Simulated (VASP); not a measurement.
Crystal: YS.

```
Y S
1.0
     0.00000    2.74365    2.74365
     2.74365    0.00000    2.74365
     2.74365    2.74365    0.00000
Y S
1 1
Direct
  0.50000 0.50000 0.50000
  0.00000 0.00000 0.00000
```

```yaml
Program: VASP 6.6.1
Task: single point
Functional: PBE
Potentials_or_basis: VASP PAW PBE potentials, release 64 (Y_sv, S)
Cutoff: 520 eV
k_mesh: 8 × 8 × 8
Occupations: fermi-dirac, width 0.05 eV
Spin: no spin polarisation
```

On this cell: pressure 2.3 GPa; largest force zero by symmetry; band gap on the k mesh none (metal or under the smearing width).

The same run follows on a disturbed copy (atoms moved at random, drawn with an rms of 0.05 Å):

```
Y S
1.0
     0.00000    2.74365    2.74365
     2.74365    0.00000    2.74365
     2.74365    2.74365    0.00000
Y S
1 1
Direct
  0.49795 0.50090 0.49032
  0.99014 0.01013 0.00429
```

Problem. What changes?

Solution. The energy (extrapolated to zero smearing) moves by +8.2 meV/atom; pressure 2.5 GPa; largest force 0.497 eV/Å; band gap on the k mesh none (metal or under the smearing width).

Forces on the atoms (eV/Å):
```
Y    0.480  0.125  0.029
S   -0.480 -0.125 -0.029
```

Stress tensor (GPa, compression positive):
```
 2.85 -0.03 -0.01
-0.03  2.29  0.00
-0.01  0.00  2.25
```

Cost: of two timed runs behind this (PBE single point; inputs of 2 atoms), the shorter needed 25 s of wall time and the longer 4.7 min, on one MPI rank of Intel Xeon Platinum 8375C (Ice Lake). Launch command: `mpirun -np 1 vasp_std > vasp.out`. The hosts were shared with other jobs, which can slow a run.
